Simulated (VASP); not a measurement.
## CaH$_{2}$O$_{2}$ in VASP 6.6.1, single-point calculation

INCAR

```
LASPH = .TRUE.
LWAVE = .FALSE.
PREC = Accurate
SIGMA = 0.8
ENCUT = 520
ISIF = 2
ISMEAR = 2
NSW = 0
NELM = 81
LREAL = .FALSE.
GGA = PE
NBANDS = 20
IBRION = -1
LCHARG = .FALSE.
EDIFF = 1E-7
```

KPOINTS

```
KPOINTS created by Atomic Simulation Environment
0
Gamma
12 12 6
0 0 0
```

POSCAR

```
Ca H  O
 1.0000000000000000
     3.5676648940273217    0.0000000000287143   -0.0000000000000000
    -1.7838324470385281    3.0896884304032204   -0.0000000000000000
     0.0000000000000000   -0.0000000000000000    4.7628982078559465
 Ca  H   O
   1   2   2
Cartesian
 -0.0000000000000000  0.0000000000000000 -0.0000000000000000
 -0.0000000000165782  2.0597922869450516  2.6551705430705166
  1.7838324470053710  1.0298961434868830  2.1077276647854295
 -0.0000000000165782  2.0597922869450516  3.6187127896045701
  1.7838324470053710  1.0298961434868830  1.1441854182513758
```

The recommended PBE PAW datasets give the neutral cell 24 valence electrons.

Command

```
mpirun -np 1 vasp_std
```

**Question.** Predict the outcome of this run.

**Answer.** It converged. Results: gap between bands v and c on the k mesh 4.39 eV; least direct gap on the k mesh 4.39 eV; pressure 3.5 GPa; largest force 0.48 eV/Å. Band v is the last that the valence electrons fill when counted band by band, and c is the next.

OSZICAR

```
N       E                     dE             d eps       ncg     rms          rms(c)
DAV:   1     0.188974391026E+03    0.18897E+03   -0.12752E+04  4000   0.117E+03
DAV:   2    -0.205312731019E+02   -0.20951E+03   -0.20311E+03  4960   0.309E+02
DAV:   3    -0.314344212146E+02   -0.10903E+02   -0.10897E+02  4748   0.741E+01
DAV:   4    -0.318226816278E+02   -0.38826E+00   -0.38769E+00  6596   0.110E+01
DAV:   5    -0.318256770643E+02   -0.29954E-02   -0.29953E-02  4624   0.101E+00    0.118E+01
DAV:   6    -0.280690953170E+02    0.37566E+01   -0.15980E+01  4340   0.249E+01    0.434E+00
DAV:   7    -0.280127224662E+02    0.56373E-01   -0.66109E-01  4784   0.658E+00    0.267E+00
DAV:   8    -0.279902546938E+02    0.22468E-01   -0.17101E-01  5136   0.386E+00    0.490E-01
DAV:   9    -0.279883935112E+02    0.18612E-02   -0.27868E-02  4696   0.143E+00    0.145E-01
DAV:  10    -0.279900403144E+02   -0.16468E-02   -0.30879E-03  4492   0.400E-01    0.429E-02
DAV:  11    -0.279903150528E+02   -0.27474E-03   -0.33847E-04  4604   0.130E-01    0.268E-02
DAV:  12    -0.279903680343E+02   -0.52981E-04   -0.89500E-05  4472   0.571E-02    0.745E-03
DAV:  13    -0.279903692087E+02   -0.11744E-05   -0.47267E-06  5296   0.158E-02    0.192E-03
DAV:  14    -0.279903696300E+02   -0.42128E-06   -0.13160E-06  4376   0.733E-03    0.863E-04
DAV:  15    -0.279903696507E+02   -0.20718E-07   -0.95739E-08  4364   0.229E-03
   1 F= -.27990370E+02 E0= -.28021569E+02  d E =0.124799E+00
```

Standard output (part)

```
POSCAR found type information on POSCAR CaH O
 POSCAR found :  3 types and       5 ions
 LDA part: xc-table for (Slater+PW92), standard interpolation
 POSCAR, INCAR and KPOINTS ok, starting setup
 WAVECAR not read
 entering main loop
```

One setting is odd (smearing far too wide), but here it hardly changes the result.

On sound settings PBE gives a gap of 4.38 eV on its mesh and a pressure of 3.9 GPa for the intended cell. This run's energy (σ→0) differs from it by 1 meV an atom.

Time and hardware: the VASP run behind this (5 atoms in its input) took 1.7 min of wall time on one MPI rank of Intel Xeon Platinum 8488C. The host was shared, so the time is rough.
